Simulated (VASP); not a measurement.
**SiO2: relaxation of cell and atoms with SCAN**

The system is SiO2.

```
Si O
1.0
     5.06052    0.00000    0.00000
    -2.53026    4.38254    0.00000
     0.00000    0.00000    5.54135
Si O
3 6
Direct
  0.50000 0.00000 0.00000
  0.50000 0.50000 0.66667
  0.00000 0.50000 0.33333
  0.20861 0.79139 0.16667
  0.20861 0.41721 0.50000
  0.41721 0.20861 0.83333
  0.79139 0.20861 0.16667
  0.79139 0.58279 0.50000
  0.58279 0.79139 0.83333
```

The cell comes from a database or a generator and needn't be the stable form of this composition.

| Property | Result |
| --- | --- |
| Program | VASP 6.6.1 |
| Task | relaxation of cell and atoms |
| Functional | SCAN |
| Potentials or basis | VASP PAW PBE potentials, release 64 (Si, O) |
| Cutoff | 600 eV |
| k mesh | 5 × 5 × 4 |
| Occupations | fermi-dirac, width 0.05 eV |
| Spin | no spin polarisation |
| Further INCAR settings | ALGO = Normal; EDIFF = 1e-06; IBRION = 2; EDIFFG = -0.005; NSW = 60; ISIF = 3 |

```yaml
Relaxed_volume: 13.58 Å³/atom
Relaxed_cell: a = 5.050 Å, b = 5.050 Å, c = 5.532 Å, α = 90.00°, β = 90.00°, γ = 120.00°
Space_group_after_relaxing_to_0.05_Å: P6_422 (No. 181)
Energy_gained_by_relaxing: 0.3 meV/atom
Ionic_steps: 8
Pressure_after_relaxing: 0.0 GPa
Band_gap_on_the_k_mesh: 6.25 eV, indirect (least direct gap 6.44 eV)
```

Step by step:
```tsv
step	energy change (eV)	largest force (eV/Å)	pressure (GPa)	volume (Å³)
1	0.0000	0.0358	-1.05	122.90
2	0.0020	0.0877	1.54	121.31
3	-0.0024	0.0174	0.05	122.21
4	-0.0024	0.0141	-0.01	122.25
5	-0.0024	0.0128	-0.04	122.26
6	-0.0024	0.0097	-0.03	122.24
7	-0.0025	0.0056	-0.01	122.16
8	-0.0025	0.0018	-0.02	122.18
```

Final structure:
```xyz
9
Lattice="5.0501 0.0000 0.0000 -2.5251 4.3735 0.0000 0.0000 0.0000 5.5318" Properties=species:S:1:pos:R:3 pbc="T T T"
Si    2.5251    0.0000    0.0000
Si    1.2625    2.1868    3.6878
Si   -1.2625    2.1868    1.8439
O    -0.9458    3.4617    0.9220
O     0.0000    1.8236    2.7659
O     1.5793    0.9118    4.6098
O     3.4709    0.9118    0.9220
O     2.5251    2.5500    2.7659
O     0.9458    3.4617    4.6098
```

Levels at points of the mesh, in eV from the valence-band top:
```
           k point  band 22  band 23  band 24  band 25  band 26  band 27
(0.00, 0.00, 0.00)    -0.46    -0.46    -0.19     6.25     9.70     9.70
(0.00, 0.00, 0.50)    -0.29     0.00     0.00     8.12     8.12     9.21
```

Wall time 13 min on 1 thread of Intel(R) Xeon(R) Platinum 8488C (Sapphire Rapids), with other jobs on the host, peak memory 0.31 GiB.

Caveat: the PAW data sets were made with another functional, which shifts forces and pressure a little; an odd mesh through Γ misses points on the zone boundary, where band edges often lie. SCAN opens gaps a little over a GGA but as a rule still falls short of measured ones.
